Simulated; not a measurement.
Does relaxation matter for the field gradients of TaF5 with an F vacancy?

Start: a supercell of TaF5 (space group C2/m) built from a structure deposited in the COD, with all atoms left at the host's positions.

Space group Cm (No. 8); a = 12.9689, b = 14.3678, c = 9.5462 Å, β = 129.84°.

| site | Wyckoff | site symmetry | x | y | z |
| --- | --- | --- | --- | --- | --- |
| Ta1 | 2a | m | 0.1218 | 0.0000 | 0.8629 |
| Ta2 | 2a | m | 0.6218 | 0.0000 | 0.3629 |
| Ta3 | 2a | m | 0.3782 | 0.0000 | 0.6371 |
| Ta4 | 2a | m | 0.8782 | 0.0000 | 0.1371 |
| Ta5 | 4b | 1 | 0.7500 | 0.2024 | 0.7500 |
| Ta6 | 4b | 1 | 0.2500 | 0.2024 | 0.2500 |
| F9 | 2a | m | 0.8030 | 0.0000 | 0.4658 |
| F10 | 2a | m | 0.1970 | 0.0000 | 0.5342 |
| F11 | 2a | m | 0.6970 | 0.0000 | 0.0342 |
| F12 | 2a | m | 0.4680 | 0.0000 | 0.3381 |
| F13 | 2a | m | 0.9680 | 0.0000 | 0.8381 |
| F14 | 2a | m | 0.0320 | 0.0000 | 0.1619 |
| F15 | 2a | m | 0.5320 | 0.0000 | 0.6619 |
| F16 | 4b | 1 | 0.6860 | 0.2864 | 0.5651 |
| F17 | 4b | 1 | 0.6860 | 0.7864 | 0.0651 |
| F18 | 4b | 1 | 0.3140 | 0.7864 | 0.9349 |
| F19 | 4b | 1 | 0.3140 | 0.2864 | 0.4349 |
| F24 | 4b | 1 | 0.1881 | 0.0945 | 0.0670 |
| F25 | 4b | 1 | 0.6881 | 0.0945 | 0.5670 |
| F26 | 4b | 1 | 0.3120 | 0.0945 | 0.4329 |
| F27 | 4b | 1 | 0.8120 | 0.0945 | 0.9329 |
| F32 | 4b | 1 | 0.5740 | 0.5955 | 0.7104 |
| F33 | 4b | 1 | 0.5740 | 0.0955 | 0.2104 |
| F34 | 4b | 1 | 0.4260 | 0.0955 | 0.7896 |
| F35 | 4b | 1 | 0.4260 | 0.5955 | 0.2896 |
| F40 | 4b | 1 | 0.4140 | 0.6844 | 0.8042 |
| F41 | 4b | 1 | 0.4140 | 0.1844 | 0.3042 |
| F42 | 4b | 1 | 0.5860 | 0.1844 | 0.6958 |
| F43 | 4b | 1 | 0.5860 | 0.6844 | 0.1958 |

One atom of each set is listed; the run and its k-mesh use a cell of 47 atoms with edges of 9.68, 9.68, 9.55 Å.

All values are calculated (DFT, PBE, plane waves and PAW, scalar-relativistic, 420 eV cutoff, Γ-centred 3×3×3 k-points, Fermi–Dirac smearing 0.01 eV, cell charge +1), not measured.

The largest force at the start is 4.9 eV/Å. Relaxing the ions at fixed cell moves them by 0.524 Å at most (atom 1, Ta) and 0.152 Å rms.

```tsv
site	moved (Å)	first shell before	first shell after	V_zz before (10²¹ V/m²)	η before
Ta1	0.524	5 F at 1.80–2.06 Å	5 F at 1.81–1.95 Å	70.4	0.22
Ta2	0.058	6 F at 1.80–2.06 Å	6 F at 1.85–2.08 Å	-24.8	0.61
Ta3	0.060	6 F at 1.80–2.06 Å	6 F at 1.84–2.12 Å	-26.4	0.57
Ta5	0.039	6 F at 1.84–2.07 Å	6 F at 1.84–2.11 Å	-37.8	0.25
Ta6	0.161	6 F at 1.84–2.07 Å	6 F at 1.83–2.28 Å	-40.5	0.31
F10	0.050	1 Ta at 1.88 Å	1 Ta at 1.88 Å	3.87	0.18
F13	0.510	1 Ta at 1.85 Å	1 Ta at 1.81 Å	11.16	0.08
F24	0.084	2 Ta at 2.06–2.07 Å, angle 173°	2 Ta at 1.95–2.28 Å, angle 165°	10.63	0.08
F32	0.211	1 Ta at 1.80 Å	1 Ta at 1.84 Å	-2.75	0.49
F33	0.121	1 Ta at 1.80 Å	1 Ta at 1.85 Å	2.50	0.60
```

(1) What are V_zz and η after the relaxation?

Results:

(1) 

```csv
site,V_zz after,η after,change of V_zz
Ta1,25.5,0.12,-44.87
Ta2,-31.4,0.29,-6.54
Ta3,-34.8,0.23,-8.39
Ta5,-31.5,0.26,+6.35
Ta6,-38.4,0.75,+2.14
F10,4.60,0.10,+0.73
F13,6.86,0.04,-4.30
F24,11.76,0.12,+1.13
F32,5.83,0.38,–
F33,4.11,0.50,+1.61
```

The largest change of V_zz along a kept axis is on Ta1, from 70.4 to 25.5. In per cent, |V_zz| changes by -64 to +32 on Ta, -39 to +65 on F (all sites that start above 0.5, bar those whose gradient vanishes or changes sign or whose main axis turns by over 40°). Where |V_zz| stays above 0.1 and the axes keep their order, η moves most on Ta6, from 0.31 to 0.75. On F10 V_xx and V_yy change places (or their axes turn by over 50°), so the two values of η hide a larger change. On F32 the largest principal value lies along another axis in the second run, so the two V_zz can't be compared directly. The table leaves out 19 of the 29 sites, with |V_zz| up to 29.43; their tensors move by 5.99 at most along any direction. The statements above cover all sites. The host's own positions weren't relaxed first, so part of the change far from the defect can be the host's relaxation.

The defect repeats with the cell of 47 atoms, so it feels its images: sites between two images don't show the values beside a lone defect, and zeros or small values of η there can come from the images' arrangement. F and Ta carry a gradient in the pure host already, so the values there aren't the defect's effect alone. A uniform background compensates the cell's charge. Without spin–orbit coupling the gradients at and beside Ta can be off by some per cent, at some sites by more. With these PAW files V_zz is typically within 2 to 3 % of all-electron values, but misses above 10 % occur on Ta.
Before: Forces reach 1.5 eV/Å even beyond 5.5 Å from the defect, so the host's positions may themselves be off equilibrium. The cell keeps the host's lattice, where the PBE pressure is 6 GPa (in a charged cell this depends on the convention for the mean potential). The neighbours have not yet relaxed around the defect (largest force 4.9 eV/Å), so the values at and beside it are those of a strained start, not of the defect in a real crystal.

Of two timed runs behind this (inputs of 47 atoms), the shorter took 2 min of wall time and the longer 8.8 min, on 4 threads of Arm Neoverse V1. Launch command: `dft run input.yaml --threads 4 --pin off --max-ram 8192MiB --backend cpu --events-out ev --progress --plain --runs-dir out`. The machines were shared, so the times are rough. The program was a development build.
